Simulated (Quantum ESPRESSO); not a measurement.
# TiAs (P6_3/mmc) in Quantum ESPRESSO: reference runs, part 2 of 2

Quantum ESPRESSO 7.5. The steps go on from the part before.

### 3 Single point, PBEsol (atoms moved at random, drawn with an rms of 0.05 Å)

The input, pw.in:

```
&CONTROL
  calculation = 'scf'
  prefix = 'pwscf'
  outdir = './tmp'
  pseudo_dir = './pseudo'
  tprnfor = .true.
  tstress = .true.
  disk_io = 'nowf'
/
&SYSTEM
  ibrav = 0
  nat = 4
  ntyp = 2
  ecutwfc = 45
  ecutrho = 360
  nbnd = 25
  occupations = 'smearing'
  smearing = 'fd'
  degauss = 0.00367493
/
&ELECTRONS
  conv_thr = 8d-10
  electron_maxstep = 120
  mixing_beta = 0.5
/
ATOMIC_SPECIES
As    74.9216 as_pbesol_v1.uspp.F.UPF
Ti    47.8670 ti_pbesol_v1.4.uspp.F.UPF
CELL_PARAMETERS angstrom
   3.6801875022    0.0000000000    0.0000000000
  -1.8400937511    3.1871358676    0.0000000000
   0.0000000000    0.0000000000    6.0236670400
ATOMIC_POSITIONS crystal
As     0.3456540000    0.6695430000    0.2464600000
As     0.6804810000    0.3479180000    0.7531990000
Ti    -0.0087400000   -0.0069200000   -0.0024760000
Ti     0.0037780000    0.0067430000    0.4826350000
K_POINTS automatic
8 8 5 0 0 0
```

Potentials or basis: GBRV 1.5 PBEsol.

Run with:

```
$ OMP_NUM_THREADS=1 mpirun -n 2 pw.x -nk 2 -in pw.in > pw.out
```

pw.out:

```text
This program is part of the open-source Quantum ESPRESSO suite
     for quantum simulation of materials; please cite
         "P. Giannozzi et al., J. Phys.:Condens. Matter 21 395502 (2009);
         "P. Giannozzi et al., J. Phys.:Condens. Matter 29 465901 (2017);
         "P. Giannozzi et al., J. Chem. Phys. 152 154105 (2020);
     in publications or presentations arising from this work. More details at

     K-points division:     npool     =       2
     Subspace diagonalization in iterative solution of the eigenvalue problem:
     a serial algorithm will be used

     G-vector sticks info
     --------------------
     sticks:   dense  smooth     PW     G-vecs:    dense   smooth      PW
     Sum        1189     595    187                54885    19459    3141

     Using Slab Decomposition

     bravais-lattice index     =            0
     lattice parameter (alat)  =       6.9545  a.u.
     unit-cell volume          =     476.7910 (a.u.)^3
     number of atoms/cell      =            4
     number of atomic types    =            2
     number of electrons       =        34.00
     number of Kohn-Sham states=           25
     kinetic-energy cutoff     =      45.0000  Ry
     charge density cutoff     =     360.0000  Ry
     scf convergence threshold =      8.0E-10
     mixing beta               =       0.5000
     number of iterations used =            8  plain     mixing
     Exchange-correlation= SLA  PW   PSX  PSC
                           (   1   4  10   8   0   0   0)

     celldm(1)=   6.954546  celldm(2)=   0.000000  celldm(3)=   0.000000
     celldm(4)=   0.000000  celldm(5)=   0.000000  celldm(6)=   0.000000

     crystal axes: (cart. coord. in units of alat)
               a(1) = (   1.000000   0.000000   0.000000 )
               a(2) = (  -0.500000   0.866025   0.000000 )
               a(3) = (   0.000000   0.000000   1.636783 )

     reciprocal axes: (cart. coord. in units 2 pi/alat)
               b(1) = (  1.000000  0.577350 -0.000000 )
               b(2) = (  0.000000  1.154701  0.000000 )
               b(3) = (  0.000000 -0.000000  0.610955 )

     PseudoPot. # 1 for As read from file:
     as_pbesol_v1.uspp.F.UPF
     Pseudo is Ultrasoft + core correction, Zval =  5.0
     Generated by new atomic code, or converted to UPF format
     Using radial grid of  875 points,  6 beta functions with:
                l(1) =   0
                l(2) =   0
                l(3) =   1
                l(4) =   1
                l(5) =   2
                l(6) =   2
     Q(r) pseudized with  8 coefficients,  rinner =    1.300   1.300   1.300
                                                       1.300   1.300

     PseudoPot. # 2 for Ti read from file:
     ti_pbesol_v1.4.uspp.F.UPF
     Pseudo is Ultrasoft + core correction, Zval = 12.0
     Generated by new atomic code, or converted to UPF format
     Using radial grid of  851 points,  6 beta functions with:
                l(1) =   0
                l(2) =   0
                l(3) =   1
                l(4) =   1
                l(5) =   2
                l(6) =   2
     Q(r) pseudized with  6 coefficients,  rinner =    1.000   1.000   1.000
                                                       1.000   1.000

     atomic species   valence    mass     pseudopotential
     As                5.00    74.92160     As( 1.00)
     Ti               12.00    47.86700     Ti( 1.00)

     No symmetry found

   Cartesian axes

     site n.     atom                  positions (alat units)
         1        As     tau(   1) = (   0.0108825   0.5798412   0.4034015  )
         2        As     tau(   2) = (   0.5065220   0.3013058   1.2328231  )
         3        Ti     tau(   3) = (  -0.0052800  -0.0059929  -0.0040527  )
         4        Ti     tau(   4) = (   0.0004065   0.0058396   0.7899686  )

     number of k points=   162  Fermi-Dirac smearing, width (Ry)=  0.0037

     Number of k-points >= 100: set verbosity='high' to print them.

     Dense  grid:    54885 G-vectors     FFT dimensions: (  45,  45,  72)

     Smooth grid:    19459 G-vectors     FFT dimensions: (  30,  30,  50)

     Check: negative core charge=   -0.000005

     Initial potential from superposition of free atoms

     starting charge      31.9995, renormalised to      34.0000

     negative rho (up, down):  2.368E-03 0.000E+00
     Starting wfcs are   28 randomized atomic wfcs

     Self-consistent Calculation

     iteration #  1     ecut=    45.00 Ry     beta= 0.50
     Davidson diagonalization with overlap
     ethr =  1.00E-02,  avg # of iterations =  3.0

     negative rho (up, down):  2.622E-03 0.000E+00

     total energy              =    -318.24711034 Ry
     estimated scf accuracy    <       0.73249076 Ry

     iteration #  2     ecut=    45.00 Ry     beta= 0.50
     Davidson diagonalization with overlap
     ethr =  2.15E-03,  avg # of iterations =  3.8

     negative rho (up, down):  1.703E-03 0.000E+00

     total energy              =    -318.34219776 Ry
     estimated scf accuracy    <       0.96191046 Ry

     iteration #  3     ecut=    45.00 Ry     beta= 0.50
     Davidson diagonalization with overlap
     ethr =  2.15E-03,  avg # of iterations =  2.7

     negative rho (up, down):  1.619E-03 0.000E+00

     total energy              =    -318.50620498 Ry
     estimated scf accuracy    <       0.14209421 Ry

     iteration #  4     ecut=    45.00 Ry     beta= 0.50
     Davidson diagonalization with overlap
     ethr =  4.18E-04,  avg # of iterations =  2.0

     negative rho (up, down):  1.329E-03 0.000E+00

     total energy              =    -318.51870484 Ry
     estimated scf accuracy    <       0.20118536 Ry

     iteration #  5     ecut=    45.00 Ry     beta= 0.50
     Davidson diagonalization with overlap
     ethr =  4.18E-04,  avg # of iterations =  1.0

     negative rho (up, down):  1.271E-03 0.000E+00

     total energy              =    -318.53026178 Ry
     estimated scf accuracy    <       0.00279779 Ry

     iteration #  6     ecut=    45.00 Ry     beta= 0.50
     Davidson diagonalization with overlap
     ethr =  8.23E-06,  avg # of iterations =  5.3

     negative rho (up, down):  1.186E-03 0.000E+00

     total energy              =    -318.53081905 Ry
     estimated scf accuracy    <       0.00019256 Ry

     iteration #  7     ecut=    45.00 Ry     beta= 0.50
     Davidson diagonalization with overlap
     ethr =  5.66E-07,  avg # of iterations =  3.8

     negative rho (up, down):  1.169E-03 0.000E+00

     total energy              =    -318.53087277 Ry
     estimated scf accuracy    <       0.00006755 Ry

     iteration #  8     ecut=    45.00 Ry     beta= 0.50
     Davidson diagonalization with overlap
     ethr =  1.99E-07,  avg # of iterations =  1.9

     negative rho (up, down):  1.165E-03 0.000E+00

     total energy              =    -318.53087627 Ry
     estimated scf accuracy    <       0.00001052 Ry

     iteration #  9     ecut=    45.00 Ry     beta= 0.50
     Davidson diagonalization with overlap
     ethr =  3.09E-08,  avg # of iterations =  4.0

     negative rho (up, down):  1.165E-03 0.000E+00

     total energy              =    -318.53088015 Ry
     estimated scf accuracy    <       0.00000065 Ry

     iteration # 10     ecut=    45.00 Ry     beta= 0.50
     Davidson diagonalization with overlap
     ethr =  1.92E-09,  avg # of iterations =  4.5

     negative rho (up, down):  1.165E-03 0.000E+00

     total energy              =    -318.53088058 Ry
     estimated scf accuracy    <       0.00000008 Ry

     iteration # 11     ecut=    45.00 Ry     beta= 0.50
     Davidson diagonalization with overlap
     ethr =  2.44E-10,  avg # of iterations =  2.8

     negative rho (up, down):  1.165E-03 0.000E+00

     total energy              =    -318.53088060 Ry
     estimated scf accuracy    <          7.6E-09 Ry

     iteration # 12     ecut=    45.00 Ry     beta= 0.50
     Davidson diagonalization with overlap
     ethr =  2.24E-11,  avg # of iterations =  4.0

     negative rho (up, down):  1.165E-03 0.000E+00

     End of self-consistent calculation

     Number of k-points >= 100: set verbosity='high' to print the bands.

     the Fermi energy is    11.2899 ev

!    total energy              =    -318.53088060 Ry
     estimated scf accuracy    <          6.1E-10 Ry
     smearing contrib. (-TS)   =      -0.00240781 Ry
     internal energy E=F+TS    =    -318.52847279 Ry

     The total energy is F=E-TS. E is the sum of the following terms:
     one-electron contribution =    -100.98542776 Ry
     hartree contribution      =      62.95511497 Ry
     xc contribution           =     -98.57893285 Ry
     ewald contribution        =    -181.91922715 Ry

     convergence has been achieved in  12 iterations

     negative rho (up, down):  1.165E-03 0.000E+00

     Forces acting on atoms (cartesian axes, Ry/au):

     atom    1 type  1   force =    -0.01674855   -0.00201128   -0.00700848
     atom    2 type  1   force =    -0.00731880   -0.01532024   -0.02470346
     atom    3 type  2   force =     0.01594570    0.01817075   -0.00481254
     atom    4 type  2   force =     0.00812165   -0.00083923    0.03652448

     Total force =     0.056926     Total SCF correction =     0.000029

     Computing stress (Cartesian axis) and pressure

     negative rho (up, down):  1.165E-03 0.000E+00
          total   stress  (Ry/bohr**3)                   (kbar)     P=      -25.49
  -0.00024230   0.00003264   0.00000374          -35.64        4.80        0.55
   0.00003264  -0.00016985   0.00001023            4.80      -24.99        1.50
   0.00000374   0.00001023  -0.00010769            0.55        1.50      -15.84

=------------------------------------------------------------------------------=
   JOB DONE.
=------------------------------------------------------------------------------=
```

Results:

```
Free energy            : -4333.8334 eV
Pressure               : -2.5 GPa
Largest force          : 0.962 eV/Å
Band gap on the k mesh : none (metal or under the smearing width)
```

Forces in eV/Å, atoms in the order of the input:
```
As  -0.431 -0.052 -0.180
As  -0.188 -0.394 -0.635
Ti   0.410  0.467 -0.124
Ti   0.209 -0.022  0.939
```
